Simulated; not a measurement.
Input of a run:

File input.yaml:

```yaml
crystal:
  lattice:
    - [3.7500238339, 0.0, 0.0]
    - [-1.8750119169, 3.2476159049, 0.0]
    - [0.0, 0.0, 6.2348208942]
  atoms:
    - { symbol: Zr, position: [-0.009991, -0.021095, 0.015026] }
    - { symbol: Se, position: [0.663443, 0.335956, 0.756867] }
    - { symbol: S, position: [0.34047, 0.663135, 0.230975] }
hamiltonian:
  xc: pbesol
  pseudopotentials: { kind: paw }
kpoints:
  mp_grid: { grid: [8, 8, 5] }
scf:
  occupations: { method: fermi_dirac, width: 0.05 }
output:
  forces: true
  stress: true
  eigenvalues: true
  write_density: true
  write_potential: true
  elf: true
  volumetric_format: npy
```

Potentials or basis: built-in PAW.

Command:

```bash
$ dft run input.yaml --threads 2 --pin off --max-ram 5632MiB --backend cpu --events-out ev --progress --plain --runs-dir out
```

Estimate the largest force.

0.276 eV/Å.

Predict the pressure.

-1.3 GPa.

Estimate the band gap on the k mesh.

0.68 eV, indirect (least direct gap 1.24 eV).

Forces in eV/Å, atoms in the order of the input:
```
Zr   0.091  0.210 -0.084
Se   0.132 -0.136 -0.061
S   -0.223 -0.074  0.145
```

Caveat: odd divisions of the mesh miss points on the zone boundary, where band edges often lie, so the gap on the mesh can be too wide; the PAW data sets come from PBE, with cores solved anew for the run's functional, which leaves a small shift of forces and pressure. A k mesh can miss the band edges.
